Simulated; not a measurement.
The calculation used DFT PBE, scalar-relativistic, plane waves, PAW. Settings: cutoff 420 eV, Γ-centred meshes spaced at most about 0.3 Å⁻¹, and about 0.25 Å⁻¹ or finer for metals (2π included), Gaussian smearing. No spin polarisation.

Each guess is relaxed in cell and atoms at zero pressure, on a coarse mesh first where it starts far from rest and then on a converged one. The steps can't lower the symmetry of the start, but it can rise. Energies are static (0 K, no zero-point motion).

Two unrelaxed guesses for CdSe₂:

A.

Space group I4/mmm (No. 139). a = 4.198 Å, b = 4.198 Å, c = 8.717 Å, α = 90.00°, β = 90.00°, γ = 90.00°
| atom | site | symmetry | x | y | z |
| --- | --- | --- | --- | --- | --- |
| Cd | 2a | 4/mmm | 0.0000 | 0.0000 | 0.0000 |
| Se | 4e | 4mm | 0.5000 | 0.5000 | 0.1468 |

B.

Space group Fm-3m (No. 225). a = 7.047 Å, b = 7.047 Å, c = 7.047 Å, α = 90.00°, β = 90.00°, γ = 90.00°
```csv
atom,site,symmetry,x,y,z
Cd,4b,m-3m,0.5000,0.0000,0.0000
Se,8c,-43m,0.2500,0.7500,0.7500
```

Problem. Where do they end, and which end is lower?

Solution. A ends lower, by 16 meV/atom. A: I4/mmm at 25.6 Å³/atom → I4/mmm at 24.5 Å³/atom; B: Fm-3m at 29.2 Å³/atom → Fm-3m (fluorite type) at 25.2 Å³/atom. Counting Se atoms around Cd (those within 1.25 times the shortest such distance or 1.15 times the sum of covalent radii, 1.27 where that leaves under three; a plus sign parts nearer from farther groups), the end of A has Cd 8+2 and the end of B has Cd 8. The end of A holds Se–Se pairs (shortest 2.51 Å); in the end of B the shortest Se–Se distance is 3.36 Å. End of A. Conventional cell: a = 3.853 Å, c = 9.894 Å. Cd is surrounded by 8 Se at 3.00 Å, 2 Se at 3.69 Å and 4 Cd at 3.85 Å; Se has 1 Se at 2.51 Å, 4 Cd at 3.00 Å, 4 Se at 3.65 Å, 1 Cd at 3.69 Å and 4 Se at 3.85 Å. End of B. Conventional cell: a = 6.712 Å. Cd is surrounded by 8 Se at 2.91 Å; Se is surrounded by 4 Cd at 2.91 Å and 6 Se at 3.36 Å.

Ends held by symmetry can be saddle points. Neither end is the lowest form computed: that has the pyrite type, space group Pa-3 (No. 205), is reached from a Materials Project cell and lies 0.39 eV/atom below the better end. Even the lowest of the cells shown lies +0.04 eV/atom against the elements. For metals, differences of a few meV/atom aren't resolved. No dispersion correction is applied, so the spacing and binding between layers, chains or molecules are poorly described (I4/mmm), and this can change margins and order among such cells. Some types were kept out of the candidates beforehand, so the set may lack a known form.
